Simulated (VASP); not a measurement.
# MgSe (F-43m) in VASP: single point with PBE

Aim: the single point of MgSe with PBE.

All numbers are computed with VASP 6.6.1; they aren't measurements. Logs are shortened: lines on timing, memory, paths and dates and some standing lists are left out, and cuts for length are marked.

## 1. The cell of the first run

Symmetry: F-43m, No. 216, cubic system. The conventional cell has a = 5.938 Å, b = 5.938 Å, c = 5.938 Å, α = 90.00°, β = 90.00°, γ = 90.00°. Mg (site symmetry -43m) is surrounded by 4 Se at 2.57 Å. Se (site symmetry -43m) is surrounded by 4 Mg at 2.57 Å.

The cell comes from a database or a generator and needn't be the stable form of this composition.

## 2. Single point, PBE (the relaxed cell repeated 8 times, on the trajectory's mesh)

File INCAR:

```
SYSTEM = MgSe
PREC     = Accurate       ! precision mode
ENCUT    = 520            ! plane-wave cutoff, eV
EDIFF    = 1E-6           ! SCF threshold, eV
ISMEAR   = 0              ! smearing method
SIGMA    = 0.1            ! smearing width, eV
LREAL    = Auto         
LASPH    = .True.         ! aspherical terms in the spheres
NELM     = 100            ! most SCF steps
ALGO     = Normal         ! electronic algorithm
ISIF     = 2              ! what is computed and relaxed
LWAVE    = .False.        ! write WAVECAR
LCHARG   = .False.        ! write CHGCAR
GGA      = PE             ! functional
NBANDS   = 46             ! bands
ISYM     = 0
```

File KPOINTS:

```
Automatic mesh
0
Gamma
  2 2 2
  0.5 0.5 0.5
```

File POSCAR:

```
MgSe
1.0
    5.9378553884     -5.9378553884      0.0000000000
    5.9378553884      0.0000000000      5.9378553884
    0.0000000000     -5.9378553884      5.9378553884
Mg Se
8 8
Direct
    0.5000000000      0.0000000000      0.0000000000
    0.5000000000      0.0000000000      0.5000000000
    0.5000000000      0.5000000000      0.0000000000
    0.5000000000      0.5000000000      0.5000000000
    0.0000000000      0.0000000000      0.0000000000
    0.0000000000      0.0000000000      0.5000000000
    0.0000000000      0.5000000000      0.0000000000
    0.0000000000      0.5000000000      0.5000000000
    0.3750000000      0.3750000000      0.8750000000
    0.3750000000      0.3750000000      0.3750000000
    0.3750000000      0.8750000000      0.8750000000
    0.3750000000      0.8750000000      0.3750000000
    0.8750000000      0.3750000000      0.8750000000
    0.8750000000      0.3750000000      0.3750000000
    0.8750000000      0.8750000000      0.8750000000
    0.8750000000      0.8750000000      0.3750000000
```

Potentials or basis: VASP PAW PBE potentials, release 64 (Mg, Se).

Started as:

```bash
cat potpaw_PBE.64/Mg/POTCAR potpaw_PBE.64/Se/POTCAR > POTCAR
mpirun -np 1 vasp_std > vasp.out
```

OUTCAR:

```text
SYSTEM = MgSe
   PREC = Accurate
   ENCUT = 520
   EDIFF = 1E-6
   ISMEAR = 0
   LREAL = Auto
   LASPH = .True.
   NELM = 100
   ISIF = 2
   GGA = PE
   ISYM = 0

 ion  position               nearest neighbor table
   1  0.500  0.000  0.000-  11 2.57   9 2.57  12 2.57  15 2.57
   2  0.500  0.000  0.500-  12 2.57  11 2.57  10 2.57  16 2.57
   3  0.500  0.500  0.000-   9 2.57  10 2.57  11 2.57  13 2.57
   4  0.500  0.500  0.500-  10 2.57   9 2.57  12 2.57  14 2.57
   5  0.000  0.000  0.000-  15 2.57  13 2.57  11 2.57  16 2.57
   6  0.000  0.000  0.500-  16 2.57  14 2.57  15 2.57  12 2.57
[... 8 lines left out ...]
  15  0.875  0.875  0.875-   5 2.57   1 2.57   6 2.57   7 2.57
  16  0.875  0.875  0.375-   6 2.57   5 2.57   2 2.57   8 2.57

IMPORTANT INFORMATION: All symmetrisations will be switched off!
NOSYMM: (Re-)initialisation of all symmetry stuff for point group C_1.

----------------------------------------------------------------------------------------

                                     Primitive cell

  volume of cell :     418.7153

  direct lattice vectors                    reciprocal lattice vectors
     5.937855388 -5.937855388  0.000000000     0.084205486 -0.084205486 -0.084205486
     5.937855388  0.000000000  5.937855388     0.084205486  0.084205486  0.084205486
     0.000000000 -5.937855388  5.937855388    -0.084205486 -0.084205486  0.084205486

  length of vectors
     8.397395622  8.397395622  8.397395622     0.145848180  0.145848180  0.145848180

  position of ions in fractional coordinates (direct lattice)
     0.500000000  0.000000000  0.000000000
     0.500000000  0.000000000  0.500000000
     0.500000000  0.500000000  0.000000000
     0.500000000  0.500000000  0.500000000
     0.000000000  0.000000000  0.000000000
     0.000000000  0.000000000  0.500000000
[... 8 lines left out ...]
     0.875000000  0.875000000  0.875000000
     0.875000000  0.875000000  0.375000000

  ion indices of the primitive-cell ions
   primitive index   ion index
                 1           1
                 2           2
                 3           3
                 4           4
                 5           5
                 6           6
[... 8 lines left out ...]
                15          15
                16          16

----------------------------------------------------------------------------------------

 KPOINTS: Automatic mesh

Automatic generation of k-mesh.
 Grid dimensions read from file:
 generate k-points for:    2    2    2

 Generating k-lattice:

  Cartesian coordinates                     Fractional coordinates (reciprocal lattice)
     0.042102743 -0.042102743 -0.042102743     0.500000000  0.000000000  0.000000000
     0.042102743  0.042102743  0.042102743     0.000000000  0.500000000  0.000000000
    -0.042102743 -0.042102743  0.042102743     0.000000000  0.000000000  0.500000000

  Length of vectors
     0.072924090  0.072924090  0.072924090

  Shift w.r.t. Gamma in fractional coordinates (k-lattice)
     0.500000000  0.500000000  0.500000000

 Subroutine IBZKPT returns following result:
 ===========================================

 Found     16 irreducible k-points:

 Following reciprocal coordinates:
            Coordinates               Weight
  0.250000  0.250000  0.250000      2.000000
  0.250000  0.000000  0.000000      2.000000
  0.000000  0.000000 -0.250000      2.000000
  0.000000  0.250000  0.000000      2.000000
 -0.250000  0.250000  0.250000      2.000000
  0.250000 -0.250000  0.250000      2.000000
[... 8 lines left out ...]
  0.000000  0.250000  0.500000      2.000000
  0.500000  0.250000  0.000000      2.000000
   k-points           NKPTS =     16   k-points in BZ     NKDIM =     16   number of bands    NBANDS=     46
   number of dos      NEDOS =    301   number of ions     NIONS =     16
   total plane-waves  NPLWV = 262144
   dimension x,y,z NGX =    64 NGY =   64 NGZ =   64
   dimension x,y,z NGXF=   128 NGYF=  128 NGZF=  128
   ions per type =               8   8
   NGX,Y,Z   is equivalent  to a cutoff of  12.67, 12.67, 12.67 a.u.
   NGXF,Y,Z  is equivalent  to a cutoff of  25.34, 25.34, 25.34 a.u.
 SYSTEM =  MgSe
   PREC   = accura    normal or accurate (medium, high low for compatibility)
   ISTART =      0    job   : 0-new  1-cont  2-samecut
   ICHARG =      2    charge: 1-file 2-atom 10-const
   ISPIN  =      1    spin polarized calculation?
   LNONCOLLINEAR =      F non collinear calculations
   LSORBIT =      F    spin-orbit coupling
   LASPH  =      T    aspherical Exc in radial PAW
   ENCUT  =  520.0 eV  38.22 Ry    6.18 a.u.  15.61 15.61 15.61*2*pi/ulx,y,z
   NELM   =    100;   NELMIN=  2; NELMDL= -5     # of ELM steps
   EDIFF  = 0.1E-05   stopping-criterion for ELM
   LREAL  =      T    real-space projection
   EDIFFG = 0.1E-04   stopping-criterion for IOM
   NSW    =      0    number of steps for IOM
   IBRION =     -1    ionic relax: 0-MD 1-quasi-New 2-CG
   NFREE  =      0    steps in history (QN), initial steepest desc. (CG)
   ISIF   =      2    stress and relaxation
   ISYM   =      0    0-nonsym 1-usesym 2-fastsym
   POTIM  = 0.5000    time-step for ionic-motion
   TEBEG  =    0.0;   TEEND  =   0.0 temperature during run
   PSTRESS=    0.0 pullay stress
   NELECT =      64.0000    total number of electrons
   NUPDOWN=      -1.0000    fix difference up-down
   EMIN   =  10.00;   EMAX   =-10.00  energy-range for DOS
   EFERMI =   0.00;   METHOD = LEGACY
   ISMEAR =     0;   SIGMA  =   0.10  broadening in eV -4-tet -1-fermi 0-gaus
   EFERMI_NEDOS =   21; number of points for ismear=-14 and -15
   IALGO  =     38    algorithm
   IMIX   =      4    mixing-type and parameters
     AMIX     =   0.40;   BMIX     =  1.00
     AMIX_MAG =   1.60;   BMIX_MAG =  1.00
  volume/ion in A,a.u.               =      26.17       176.60
  Fermi-wavevector in a.u.,A,eV,Ry     =   0.875310  1.654096 10.424342  0.766168
  Thomas-Fermi vector in A             =   1.994963
   LORBIT       =      0    0 simple, 1 ext, 2 COOP (PROOUT), +10 PAW based schemes
   GGA     = PE    functional components
   LHFCALC =     F    Hartree Fock is set to
   AEXX    =    0.0000 exact exchange contribution
   IVDW    =     0    specifies the selected vdW correction
   LEPSILON=     F    determine dielectric tensor
   LRPA    =     F    only Hartree local field effects (RPA)
 non-spin polarized calculation
 Gauss-broadening in eV      SIGMA  =   0.10
  energy-cutoff  :      520.00
  volume of cell :      418.72
 maximum number of plane-waves:     11290
 NGX is ok and might be reduce to    64
   NGX = 31   NGY = 31   NGZ = 31

 number of electron      63.9999990 magnetization

 Free energy of the ion-electron system (eV)
  ---------------------------------------------------
  ext. energy  EPLUGINS =         0.00000000
  ---------------------------------------------------
  free energy    TOTEN  =       -60.11668421 eV

  energy without entropy =      -60.11668421  energy(sigma->0) =      -60.11668421

 E-fermi :   1.0959     XC(G=0):  -8.1998

 val. band max:        0.6351897061   @ k =   0.2500   0.0000   0.0000
 cond. band min:       4.0939868479   @ k =   0.0000   0.2500   0.0000
 fundamental gap:      3.4587971419
 Fermi energy:         1.0958966063

 k-point     1 :       0.2500    0.2500    0.2500
  band No.  band energies     occupation
      1     -10.8469      2.00000
      2     -10.4506      2.00000
      3     -10.3330      2.00000
      4     -10.3329      2.00000
      5     -10.3329      2.00000
      6     -10.2032      2.00000
[... 36 lines left out ...]
     43       6.0534      0.00000
     44       6.9903      0.00000

 k-point     2 :       0.2500    0.0000    0.0000
  band No.  band energies     occupation
      1     -10.8469      2.00000
      2     -10.4506      2.00000
      3     -10.3330      2.00000
      4     -10.3329      2.00000
      5     -10.3329      2.00000
      6     -10.2032      2.00000
[... 36 lines left out ...]
     43       6.0534      0.00000
     44       6.9903      0.00000

 k-point     3 :       0.0000    0.0000   -0.2500
  band No.  band energies     occupation
      1     -10.8469      2.00000
      2     -10.4506      2.00000
      3     -10.3330      2.00000
      4     -10.3329      2.00000
      5     -10.3329      2.00000
      6     -10.2032      2.00000
[... 36 lines left out ...]
     43       6.0534      0.00000
     44       6.9903      0.00000

 k-point     4 :       0.0000    0.2500    0.0000
  band No.  band energies     occupation
      1     -10.8469      2.00000
      2     -10.4506      2.00000
      3     -10.3330      2.00000
      4     -10.3329      2.00000
      5     -10.3329      2.00000
      6     -10.2032      2.00000
[... 506 lines left out ...]
     43       6.7569      0.00000
     44       7.0100      0.00000

 k-point    15 :       0.0000    0.2500    0.5000
  band No.  band energies     occupation
      1     -10.6720      2.00000
      2     -10.5374      2.00000
      3     -10.4064      2.00000
      4     -10.3411      2.00000
      5     -10.3411      2.00000
      6     -10.2545      2.00000
[... 36 lines left out ...]
     43       6.7569      0.00000
     44       7.0100      0.00000

 k-point    16 :       0.5000    0.2500    0.0000
  band No.  band energies     occupation
      1     -10.6720      2.00000
      2     -10.5374      2.00000
      3     -10.4064      2.00000
      4     -10.3411      2.00000
      5     -10.3411      2.00000
      6     -10.2545      2.00000
[... 36 lines left out ...]
     43       6.7569      0.00000
     44       7.0100      0.00000
 [bands above 44 left out]

------------------------ aborting loop because EDIFF is reached ----------------------------------------

  FORCE on cell =-STRESS in cart. coord.  units (eV):
  Direction    XX          YY          ZZ          XY          YZ          ZX
  --------------------------------------------------------------------------------------
  -------------------------------------------------------------------------------------
  Total        3.5032711      3.5032715      3.5032705      0.0000038     -0.0000059     -0.0000035
  in kB       13.4049588     13.4049605     13.4049567      0.0000144     -0.0000226     -0.0000132
  external PRESSURE =      13.4049587 kB  Pullay stress =       0.0000000 kB

 VOLUME and BASIS-vectors are now :
 -----------------------------------------------------------------------------
  energy-cutoff  :      520.00
  volume of cell :      418.72
      direct lattice vectors                 reciprocal lattice vectors
     5.937855388 -5.937855388  0.000000000     0.084205486 -0.084205486 -0.084205486
     5.937855388  0.000000000  5.937855388     0.084205486  0.084205486  0.084205486
     0.000000000 -5.937855388  5.937855388    -0.084205486 -0.084205486  0.084205486

 POSITION                                       TOTAL-FORCE (eV/Angst)
 -----------------------------------------------------------------------------------
      2.96893     -2.96893      0.00000        -0.000001     -0.000003     -0.000000
      2.96893     -5.93786      2.96893         0.000002      0.000004     -0.000002
      5.93786     -2.96893      2.96893        -0.000001     -0.000002      0.000001
      5.93786     -5.93786      5.93786         0.000002      0.000002     -0.000001
      0.00000      0.00000      0.00000        -0.000002      0.000001      0.000001
      0.00000     -2.96893      2.96893         0.000001     -0.000001     -0.000000
[... 8 lines left out ...]
     10.39125    -10.39125     10.39125        -0.000002     -0.000005      0.000000
     10.39125     -7.42232      7.42232         0.000009      0.000006     -0.000007
 -----------------------------------------------------------------------------------
    total drift:                                0.000001     -0.000012      0.000009

  FREE ENERGIE OF THE ION-ELECTRON SYSTEM (eV)
  ---------------------------------------------------
  free  energy   TOTEN  =       -60.1166842085 eV

  energy  without entropy=      -60.1166842085  energy(sigma->0) =      -60.11668421
```

It took 9.8 min on 1 thread of Intel Xeon Platinum 8375C at 2.90GHz (Ice Lake), shared host; peak memory 0.63 GiB.

What came out:

```yaml
Free_energy: -60.1167 eV
Pressure: 1.3 GPa
Band_gap_on_the_k_mesh: 3.46 eV
```

A k mesh can miss the band edges.
